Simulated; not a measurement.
# GdNi (Cmcm): majority and minority states

```yaml
crystal:
  lattice:
    - [1.88900, -5.18250, 0.00000]
    - [1.88900, 5.18250, 0.00000]
    - [0.00000, 0.00000, 4.22100]
  atoms:
    - { symbol: Gd, position: [0.86000, 0.14000, 0.25000] }
    - { symbol: Gd, position: [0.14000, 0.86000, 0.75000] }
    - { symbol: Ni, position: [0.57200, 0.42800, 0.25000] }
    - { symbol: Ni, position: [0.42800, 0.57200, 0.75000] }
```

The geometry is a structure as deposited in COD, held fixed and not relaxed.

Functional, mesh and filling: PBE, 7×7×6 k mesh, Fermi–Dirac smearing of 0.05 eV. LAPW is all-electron LAPW. Site moments are integrated in spheres about the atoms. Start moments (μB): Gd1 7, Gd2 7, Ni3 1.5, Ni4 1.5. DFT+U (Dudarev's form): U = 6.0 eV on Gd f.

Density of states, smoothed by a Gaussian of 0.15 eV:

```json
{"E − E_F (eV)": "-7.00", "majority (states/eV/cell)": "0.00", "minority (states/eV/cell)": "0.00"}
{"E − E_F (eV)": "-6.70", "majority (states/eV/cell)": "0.00", "minority (states/eV/cell)": "0.00"}
{"E − E_F (eV)": "-6.40", "majority (states/eV/cell)": "0.01", "minority (states/eV/cell)": "0.00"}
{"E − E_F (eV)": "-6.10", "majority (states/eV/cell)": "0.07", "minority (states/eV/cell)": "0.00"}
{"E − E_F (eV)": "-5.80", "majority (states/eV/cell)": "0.14", "minority (states/eV/cell)": "0.03"}
{"E − E_F (eV)": "-5.50", "majority (states/eV/cell)": "0.19", "minority (states/eV/cell)": "0.11"}
{"E − E_F (eV)": "-5.20", "majority (states/eV/cell)": "0.27", "minority (states/eV/cell)": "0.16"}
{"E − E_F (eV)": "-4.90", "majority (states/eV/cell)": "0.35", "minority (states/eV/cell)": "0.23"}
{"E − E_F (eV)": "-4.60", "majority (states/eV/cell)": "0.41", "minority (states/eV/cell)": "0.33"}
{"E − E_F (eV)": "-4.30", "majority (states/eV/cell)": "0.55", "minority (states/eV/cell)": "0.41"}
{"E − E_F (eV)": "-4.00", "majority (states/eV/cell)": "0.79", "minority (states/eV/cell)": "0.55"}
{"E − E_F (eV)": "-3.70", "majority (states/eV/cell)": "0.76", "minority (states/eV/cell)": "0.84"}
{"E − E_F (eV)": "-3.40", "majority (states/eV/cell)": "1.04", "minority (states/eV/cell)": "0.78"}
{"E − E_F (eV)": "-3.10", "majority (states/eV/cell)": "1.64", "minority (states/eV/cell)": "1.15"}
{"E − E_F (eV)": "-2.80", "majority (states/eV/cell)": "2.03", "minority (states/eV/cell)": "2.14"}
{"E − E_F (eV)": "-2.50", "majority (states/eV/cell)": "4.27", "minority (states/eV/cell)": "4.66"}
{"E − E_F (eV)": "-2.20", "majority (states/eV/cell)": "5.03", "minority (states/eV/cell)": "6.14"}
{"E − E_F (eV)": "-1.90", "majority (states/eV/cell)": "5.60", "minority (states/eV/cell)": "5.84"}
{"E − E_F (eV)": "-1.60", "majority (states/eV/cell)": "5.04", "minority (states/eV/cell)": "5.35"}
{"E − E_F (eV)": "-1.30", "majority (states/eV/cell)": "6.70", "minority (states/eV/cell)": "7.06"}
{"E − E_F (eV)": "-1.00", "majority (states/eV/cell)": "4.77", "minority (states/eV/cell)": "3.72"}
{"E − E_F (eV)": "-0.70", "majority (states/eV/cell)": "1.45", "minority (states/eV/cell)": "0.67"}
{"E − E_F (eV)": "-0.40", "majority (states/eV/cell)": "1.88", "minority (states/eV/cell)": "0.93"}
{"E − E_F (eV)": "-0.10", "majority (states/eV/cell)": "1.89", "minority (states/eV/cell)": "1.31"}
{"E − E_F (eV)": "0.20", "majority (states/eV/cell)": "1.85", "minority (states/eV/cell)": "1.58"}
{"E − E_F (eV)": "0.50", "majority (states/eV/cell)": "2.01", "minority (states/eV/cell)": "1.58"}
{"E − E_F (eV)": "0.80", "majority (states/eV/cell)": "2.45", "minority (states/eV/cell)": "1.57"}
{"E − E_F (eV)": "1.10", "majority (states/eV/cell)": "2.45", "minority (states/eV/cell)": "1.92"}
{"E − E_F (eV)": "1.40", "majority (states/eV/cell)": "2.17", "minority (states/eV/cell)": "2.53"}
{"E − E_F (eV)": "1.70", "majority (states/eV/cell)": "1.69", "minority (states/eV/cell)": "2.52"}
{"E − E_F (eV)": "2.00", "majority (states/eV/cell)": "1.19", "minority (states/eV/cell)": "2.15"}
{"E − E_F (eV)": "2.30", "majority (states/eV/cell)": "0.90", "minority (states/eV/cell)": "1.70"}
{"E − E_F (eV)": "2.60", "majority (states/eV/cell)": "0.46", "minority (states/eV/cell)": "1.29"}
{"E − E_F (eV)": "2.90", "majority (states/eV/cell)": "0.75", "minority (states/eV/cell)": "1.59"}
{"E − E_F (eV)": "3.20", "majority (states/eV/cell)": "1.39", "minority (states/eV/cell)": "12.17"}
{"E − E_F (eV)": "3.50", "majority (states/eV/cell)": "1.93", "minority (states/eV/cell)": "27.13"}
{"E − E_F (eV)": "3.80", "majority (states/eV/cell)": "2.07", "minority (states/eV/cell)": "6.44"}
{"E − E_F (eV)": "4.10", "majority (states/eV/cell)": "1.87", "minority (states/eV/cell)": "1.18"}
{"E − E_F (eV)": "4.40", "majority (states/eV/cell)": "1.23", "minority (states/eV/cell)": "1.79"}
```

Question: What spin moment does the cell carry?

Answer: 14.65 μB. Site moments (μB): Gd1 7.17, Gd2 7.17, Ni3 -0.11, Ni4 -0.11.

Löwdin populations of d and f shells (filled inner shells left out):

```
 shell    up  down
Gd1 5d  1.40  0.98
Gd1 4f  7.00  0.02
Gd2 5d  1.40  0.98
Gd2 4f  7.00  0.02
Ni3 3d  4.37  4.51
Ni4 3d  4.37  4.51
```

Further occupied bands lie below the window, the nearest with its top at -7.8 eV.

Spin–orbit coupling is left out although heavy atoms are present. With open f shells a run can end in a state that isn't the lowest. The magnetic state is the one that this cell and start allow. It needn't be the compound's measured order, which may need a larger cell or be absent.

Cost: the run behind this (4 atoms in its input) needed 5.9 min (wall time) on 2 threads of Arm Neoverse V1, with a peak memory of 1.5 GiB. Launch command: `dft run input.yaml --threads 2 --pin off --max-ram 6144MiB --backend cpu --events-out ev --progress --plain --runs-dir out`. The host was shared with other jobs. The program was a development build.
